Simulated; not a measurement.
# GdRh: changes ranked by their effect on the pressure

```xyz
2
Lattice="3.4350 0.0000 0.0000 0.0000 3.4350 0.0000 0.0000 0.0000 3.4350" Properties=species:S:1:pos:R:3 pbc="T T T"
Gd    0.0000    0.0000    0.0000
Rh    1.7175    1.7175    1.7175
```

Atoms are numbered in the order listed.

The cell is COD entry 1523669, as deposited and not checked against the literature; nothing was relaxed.

Semilocal functionals without a Hubbard term describe localised f shells poorly; where the shell is localised, the real material differs.

The magnetic state is the one reached from the start moments; no search over orders was made, so it needn't be the ground state.

All numbers below come from an electronic-structure code, DFT, PBE, all-electron LAPW, scalar-relativistic.

Settings: a Γ-centred 10×10×10 k mesh, Fermi–Dirac smearing of 0.05 eV, basis error target 1 meV/atom, spin-polarised from start moments Gd1 7 μB.

Spin–orbit coupling is off unless a change turns it on.

In this reference run the pressure is 2.7 GPa (positive in compression). Each change below is made alone, on the same k mesh, with fractional coordinates held unless an atom is moved; x, y and z are the Cartesian axes.

Q: One change shifts the pressure by +5.6 GPa. Which?
A. volume scaled by 0.98
B. volume scaled by 1.02
C. no relativity
D. spin-orbit coupling on
E. functional pbesol
F. functional lda

A: C. The others give: functional pbesol, -5.6 GPa; volume scaled by 0.98, +2.4 GPa; volume scaled by 1.02, -2.2 GPa; spin-orbit coupling on, -0.1 GPa; functional lda, -9.2 GPa.

Run times: 7 timed runs behind this (inputs of 2 atoms) took 69 s to 16 min of wall time each (median 82 s), on one thread of Arm Neoverse V1 (where recorded). Some hosts were shared with other jobs. The program was a development build.
